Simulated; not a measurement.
The system is HfCo.

```xyz
2
Lattice="3.1640 0.0000 0.0000 0.0000 3.1640 0.0000 0.0000 0.0000 3.1640" Properties=species:S:1:pos:R:3 pbc="T T T"
Hf    1.5820    1.5820    1.5820
Co    0.0000    0.0000    0.0000
```

Alike in all runs: program unnamed; functional PBE; potentials or basis built-in PAW; cutoff 420 eV (not typed: the program's choice for these potentials); k mesh 7 × 7 × 7; occupations fermi-dirac, width 0.05 eV.

Starts and where they ended:

```tsv
start	free energy over the lowest (meV/atom)	net moment (μB)	site or absolute moments (μB)	gap
collinear spin, ferromagnetic start of up to 4 μB; fixed moment 4	1296.9	4.00	Hf +0.74; Co +2.39	-
collinear spin, ferromagnetic start of up to 3 μB; fixed moment 3	660.1	3.00	Hf +0.43; Co +2.04	-
collinear spin, ferromagnetic start of up to 1.5 μB; fixed moment 1.5	93.8	1.50	Hf +0.08; Co +1.32	-
collinear spin, ferromagnetic start of up to 2.5 μB; fixed moment 2.5	446.2	2.50	Hf +0.32; Co +1.81	-
collinear spin, ferromagnetic start of up to 0.5 μB; fixed moment 0.5	0.3	0.50	Hf -0.10; Co +0.71	-
collinear spin, ferromagnetic start of up to 1 μB; fixed moment 1	0.0	1.00	Hf -0.01; Co +1.04	-
collinear spin, program default start; fixed moment 0	22.5	0.00	-	-
collinear spin, ferromagnetic start of up to 2 μB; fixed moment 2	257.5	2.00	Hf +0.20; Co +1.59	-
```

All polarised runs hold their moment fixed, so the table maps the energy against it. A still lower state may exist.

Caveats: the total moment is fixed, so each spin has its own Fermi level.

Run times: 8 timed runs behind this (PBE single point; inputs of 2 atoms) took 0.54 to 1.1 s of wall time each (median 0.98 s), on 2 threads of Intel Xeon Platinum 8488C (Sapphire Rapids). Launch command: `dft run input.yaml --threads 2 --pin off --max-ram 5632MiB --backend cpu --events-out ev --progress --plain --runs-dir out`. The hosts were shared, and the program was a development build.
